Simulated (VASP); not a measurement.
## CoO2: equation of state with PBE

CoO2:

```
Co O
1.0
     2.82080    0.00000    0.00000
    -1.41040    2.44288    0.00000
     0.00000    0.00000    4.24030
Co O
1 2
Direct
  0.00000 0.00000 0.00000
  0.66667 0.33333 0.80000
  0.33333 0.66667 0.20000
```

* Program: VASP 6.6.1
* Task: equation of state
* Functional: PBE
* Potentials or basis: VASP PAW PBE potentials, release 64 (Co, O)
* Cutoff: 520 eV
* k mesh: 11 × 11 × 6
* Occupations: fermi-dirac, width 0.05 eV
* Spin: collinear spin, ferromagnetic start
* Starting moments: [2.0, 0.0, 0.0] μB

```
Equilibrium volume                        : 10.35 Å³/atom (rough: see the caveat)
Bulk modulus at fixed shape and positions : 196 GPa (rough)
```

Energy against volume, from the lowest point:
| volume (Å³/atom) | energy (meV/atom) |
| --- | --- |
| 9.155 | 106.66 |
| 9.350 | 71.87 |
| 9.545 | 44.89 |
| 9.740 | 24.86 |
| 9.935 | 11.13 |
| 10.129 | 3.03 |
| 10.324 | 0.00 |

All runs of the series together: 8.6 min on 1 thread of Intel(R) Xeon(R) Platinum 8488C (Sapphire Rapids), on a shared host.

Caveat: the minimum lies near or beyond the end of the volumes run; the cell was scaled at fixed shape and fractional positions, which overstates the stiffness of a crystal with free parameters, most of all of layers and chains.
